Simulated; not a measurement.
## What is wrong with this input? (NbInS2)

The input below was meant for crystalline NbInS2, with PBE, plane waves and PAW.

```yaml
crystal:
  lattice:
    - [3.3388606147, 0.0, 0.0]
    - [-1.6694303073, 2.891538112, 0.0]
    - [0.0, 0.0, 8.74560753]
  atoms:
    - { symbol: Nb, position: [0.6666666667, 0.3333333333, 0.5] }
    - { symbol: In, position: [0.3333333333, 0.6666666667, 0.0] }
    - { symbol: S, position: [0.3333333333, 0.6666666667, 0.67894648] }
    - { symbol: S, position: [0.3333333333, 0.6666666667, 0.32105352] }
basis:
  ecutwfc: 420
kpoints:
  mp_grid: { grid: [15, 15, 6] }
hamiltonian:
  xc: optb88
scf:
  occupations: { method: gaussian, width: 0.1 }
output:
  forces: true
  stress: true
  eigenvalues: true
```

Output, shortened:

```text
Error: YAML parse error: error: line 16 column 7: hamiltonian.xc: unknown variant `optb88`, expected one of `lda`, `lda-pw`, `pw92`, `pbe`, `pbesol`, `rpbe`, `revpbe`, `blyp`, `pbe0`, `revpbe0`, `b3lyp`, `b3lyp5`, `hse06`, `wpbeh`, `hiss`, `lc_wpbe`, `cam_b3lyp`, `hf`, `r2scan`, `r2scanh`, `r2scan0`, `r2scan50`
  --> <input>:16:7
   |
14 |   mp_grid: { grid: [15, 15, 6] }
15 | hamiltonian:
16 |   xc: optb88
   |       ^ hamiltonian.xc: unknown variant `optb88`, expected one of `lda`, `lda-pw`, `pw92`, `pbe`, `pbesol`, `rpbe`, `revpbe`, `blyp`, `pbe0`, `revpbe0`, `b3lyp`, `b3lyp5`, `hse06`, `wpbeh`, `hiss`, `lc_wpbe`, `cam_b3lyp`, `hf`, `r2scan`, `r2scanh`, `r2scan0`, `r2scan50`
17 | scf:
18 |   occupations: { method: gaussian, width: 0.1 }
   |
```

Task: What is the cause?
A. A functional's name that the program doesn't know
B. A smearing that washes the moments out
C. Lattice vectors converted from bohr twice
D. An unconverged density accepted at the iteration limit
E. A smearing wider than the gap allows

Result: A. The name isn't in the program's list. The cure is a listed name.

The change to the input:

```diff
 hamiltonian:
-  xc: optb88
+  xc: pbe
```

With the mended input the run converges and gives no gap, a pressure of 0.10 GPa.